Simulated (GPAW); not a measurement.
Runs of GPAW 26.7.0 on HfCuSi2. Symmetry: P4/nmm, No. 129, tetragonal system. Conventional cell: a = 3.661 Å, b = 3.661 Å, c = 8.964 Å, α = 90.00°, β = 90.00°, γ = 90.00°. Hf (site symmetry 4mm) has 8 Si at 2.73 to 2.79 Å and 4 Cu at 3.01 Å as nearest neighbours. Cu (site symmetry -4m2) has 4 Si at 2.38 Å and 4 Cu at 2.59 Å as nearest neighbours. Around Si (site symmetry 4mm) lie 4 Cu at 2.38 Å and 4 Hf at 2.73 Å. Around Si (site symmetry -4m2) lie 4 Si at 2.59 Å and 4 Hf at 2.79 Å. The cell comes from a database or a generator and needn't be the stable form of this composition.

```csv
level,U,pressure (GPa),largest force (eV/Å)
PBEsol+U,Cu d U = 6 eV,-0.6,0.38
PBEsol+U,Cu d U = 3 eV,-0.7,0.32
PBEsol+U,Cu d U = 2 eV,-0.7,(b)
PBEsol+U,Cu d U = 1 eV,-0.7,(a)
PBEsol,-,-0.7,0.28
```

Alike in all rows: task band structure; potentials or basis PAW data sets generated in the run's folder for this functional, pw; no spin polarisation; cell as given; k mesh 5 × 5 × 3; cutoff (eV) 600; smearing fermi-dirac 0.05 eV.

**Question.** Estimate the missing entries.

**Answer.** (a) 0.29; (b) 0.31.

Caveats: with these Cu and Au data sets, volumes or pressures lay over 1.5 % or 2 GPa off other programs in two to four cells of ten; U without spin polarisation on a metal has little footing (some runs); the U is typed as a test and isn't derived for this compound (some runs).

Wall times with 8 atoms in the input: PBEsol+U band structure (4 runs), 4.4 to 5 min each; PBEsol band structure, 5 min. They ran on one thread of Intel Xeon Platinum 8488C (Sapphire Rapids). The times give a sense of scale, and aren't a controlled comparison. The hosts were shared, so the times are rough.
